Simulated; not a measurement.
# Field gradients at the nuclei in WO3

The cell is a refined structure from the COD, its atoms then relaxed with PBE in this cell.

Space group P6/mmm (No. 191); a = 7.2980, c = 3.8990 Å, γ = 120.00°.

| site | Wyckoff | site symmetry | x | y | z |
| --- | --- | --- | --- | --- | --- |
| W | 3f | mmm | 0.5000 | 0.0000 | 0.0000 |
| O4 | 3g | mmm | 0.5000 | 0.0000 | 0.5000 |
| O7 | 6l | mm2 | 0.2116 | 0.4231 | 0.0000 |

One atom of each set is listed.

The numbers come from a DFT calculation (PBE, plane waves and PAW (field gradients read without the response of the frozen cores, which leaves them typically 4 to 6 % off), scalar-relativistic, 420 eV cutoff, Γ-centred 3×3×5 k-points, Fermi–Dirac smearing 0.02 eV).

C_Q = eQV_zz/h, which is 24.18 MHz for Q = 1 b and V_zz = 10²¹ V/m²; η = (V_xx − V_yy)/V_zz.

¹⁷O: I = 5/2, Q = -25.58 mb. Quadrupole moments are those of Pyykkö's year-2017 table.

Q: Which values are expected at the nuclei?

A: 

```
site  atoms                first shell  V_xx, V_yy, V_zz (10²¹ V/m²)     η  C_Q (MHz)
   W      3         6 O at 1.89–1.95 Å          -5.05, -13.69, 18.75  0.46          –
  O4      3  2 W at 1.95 Å, angle 180°            -2.26, -2.33, 4.58  0.02      -2.84
  O7      6  2 W at 1.89 Å, angle 150°            -0.88, -1.22, 2.10  0.16      -1.30
```

At O4 V_zz points along the line of its two bonds (within 1°). At O7 V_zz runs parallel to the line that joins its two neighbours (within 1°).

W has no stable isotope with a ground-state quadrupole moment in the table, so no C_Q is given.

At this cell the PBE pressure is 3.0 GPa (principal stresses up to 9 GPa in size), so it isn't the equilibrium cell of PBE. Without spin–orbit coupling the gradients at and beside W can be off by some per cent, at some sites by more.

Time and hardware: the run behind this (12 atoms in its input) needed 12 s (wall time) on one thread of Intel Xeon Platinum 8375C (Ice Lake), with a peak memory of 0.52 GiB. Launch command: `dft run input.yaml --threads 1 --pin off --max-ram 3072MiB --backend cpu --events-out ev --progress --plain --runs-dir out`. The host was shared, and the program was a development build.
